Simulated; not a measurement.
Here is a calculation.

Contents of input.yaml:

```yaml
crystal:
  lattice:
    - [5.0605222284, 0.0, 0.0]
    - [-2.5302611142, 4.3825408062, 0.0]
    - [0.0, 0.0, 5.54135331]
  atoms:
    - { symbol: Si, position: [0.5, 0.0, 0.0] }
    - { symbol: Si, position: [0.5, 0.5, 0.6666666667] }
    - { symbol: Si, position: [0.0, 0.5, 0.3333333333] }
    - { symbol: O, position: [0.20860537, 0.79139463, 0.1666666667] }
    - { symbol: O, position: [0.20860537, 0.41721074, 0.5] }
    - { symbol: O, position: [0.41721074, 0.20860537, 0.8333333333] }
    - { symbol: O, position: [0.79139463, 0.20860537, 0.1666666667] }
    - { symbol: O, position: [0.79139463, 0.58278926, 0.5] }
    - { symbol: O, position: [0.58278926, 0.79139463, 0.8333333333] }
hamiltonian:
  xc: rpbe
  pseudopotentials: { kind: paw }
kpoints:
  mp_grid: { grid: [6, 6, 5] }
scf:
  occupations: { method: fermi_dirac, width: 0.05 }
output:
  forces: true
  stress: true
  eigenvalues: true
relax:
  f_tol: 0.01
  max_steps: 40
  cell: { stress_tol: 0.05 }
```

Potentials or basis: built-in PAW.

Command:

```console
$ dft run input.yaml --threads 4 --pin off --max-ram 11264MiB --backend cpu --events-out ev --progress --plain --runs-dir out
```

(1) Estimate the relaxed cell.

(2) What does it give for the relaxed volume?

Answers

(1) a = 5.137 Å, b = 5.137 Å, c = 5.614 Å, α = 90.00°, β = 90.00°, γ = 120.00°.

(2) 14.26 Å³/atom.

Caveat: odd divisions of the mesh miss points on the zone boundary, where band edges often lie, so the gap on the mesh can be too wide; the pressure holds a Pulay correction of +0.5 GPa for the finite cutoff; the PAW data sets come from PBE, with cores solved anew for the run's functional, which leaves a small shift of forces and pressure.

Timing: the RPBE cell relaxation behind this (9 atoms in its input) took 20 s of wall time on 4 threads of Arm Neoverse V2, with a peak memory of 0.43 GiB. The host was shared with other jobs. The program was a development build.
